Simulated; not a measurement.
GeAs under changes of volume

One of the cells (21.107 Å³/atom); the others are scaled copies at fixed shape and fractional positions:

```
As Ge
1.0
    -1.86660    1.86660    3.02904
     1.86660   -1.86660    3.02904
     1.86660    1.86660   -3.02904
As Ge
1 1
Direct
  0.41595 0.41595 0.00000
  0.99805 0.99805 0.00000
```

Measurements of this composition are mostly on another form, of space group No. 12.

| Item | Value |
| --- | --- |
| Program | unnamed code |
| Functional | RPBE |
| Potentials or basis | built-in PAW |
| Cutoff | 420 eV (not typed: the program's choice for these potentials) |
| k mesh | 10 × 10 × 10 |
| Occupations | gaussian, width 0.1 eV |
| Spin | spin-orbit coupling, no magnetisation |

```csv
volume (Å³/atom),energy over the lowest point (meV/atom),pressure (GPa),largest force (eV/Å)
19.841,33.27,6.6,0.155
20.263,18.46,4.7,0.099
20.685,8.28,3.1,0.046
21.107,?,?,?
21.530,0.00,0.2,0.050
21.952,1.06,-1.0,0.094
22.374,5.11,-2.0,0.135
```

**Question.** What does the run at 21.107 Å³/atom give?

**Answer.** Energy over the lowest point 2.28 meV/atom; pressure 1.6 GPa; largest force 0.003 eV/Å.

Worked out: A Birch-Murnaghan fit of order 3 (a polynomial in V^(-2/3)) to the other rows has its minimum at 21.60 Å³/atom with B0 = V·E''(V) = 64 GPa and B' = 4.6 at fixed shape and positions, which overstates the stiffness. It gives 2.28 meV/atom at 21.107 Å³/atom, against the run's 2.28, and -dE/dV = 1.5 GPa, against 1.6.

Energies are extrapolated to zero smearing.

Caveats: the PAW data sets come from PBE, with cores solved anew for the run's functional, which leaves a small shift of forces and pressure.

Cost: 7 timed runs behind this (RPBE single point with spin-orbit coupling; inputs of 2 atoms) took 38 to 53 s of wall time each (median 38 s), on one thread of Arm Neoverse V1. Launch command: `dft run input.yaml --threads 1 --pin off --max-ram 2560MiB --backend cpu --events-out ev --progress --plain --runs-dir out`. The hosts were shared with other jobs. The program was a development build.
